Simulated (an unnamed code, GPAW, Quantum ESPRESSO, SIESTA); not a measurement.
NbRu: programs and potentials compared

```
Ru Nb
1.0
     3.18400    0.00000    0.00000
     0.00000    3.18400    0.00000
     0.00000    0.00000    3.18400
Ru Nb
1 1
Direct
  0.50000 0.50000 0.50000
  0.00000 0.00000 0.00000
```

Alike in all runs: task band structure; functional PBEsol; k mesh 8 × 8 × 8; occupations fermi-dirac, width 0.05 eV; no spin polarisation; no spin-orbit coupling. Pressure is positive in compression and, in plane waves, holds the error of the finite cutoff, which the unnamed code's Pulay term estimates and takes out.

```
                                                                                      program and potentials  plane-wave cutoff (eV)         notes  pressure (GPa)
                                                                           Quantum ESPRESSO, GBRV 1.5 PBEsol                     612             -          -10.12
                                                           GPAW, PAW data sets generated for this functional                     600             -          -10.24
                                                                  unnamed, PAW datasets made for the crystal                     260             -           -9.63
SIESTA, files PseudoDojo sr-pbesol-0.4.1-standard, DZP (energy shift 0.003 Ry; two zetas on semicore shells)                       -  atomic basis           -7.35
                                                             unnamed, all-electron LAPW, scalar-relativistic                       -             -           -9.63
```

The pressure spans -10.24 (GPAW, PAW data sets generated for this functional) to -7.35 GPa (SIESTA, files PseudoDojo sr-pbesol-0.4.1-standard, DZP (energy shift 0.003 Ry; two zetas on semicore shells)), with all-electron results at -9.63. The pressure on the cell as given of SIESTA, files PseudoDojo sr-pbesol-0.4.1-standard, DZP (energy shift 0.003 Ry; two zetas on semicore shells) lies far from the others; the cause wasn't traced. Rows in atomic bases carry the error of their basis and grid, which can be large.

Differences between rows come from potentials, basis sets and numerical settings, since the functional is the same but for its coding. Runs on potential files found faulty are left out.

Wall times with 2 atoms in the input: PBEsol band structure in the unnamed code (2 runs), 8.2 to 40 s each on one thread. The hosts were shared, so the times are rough. The unnamed code was a development build. Quantum ESPRESSO was version 7.5.
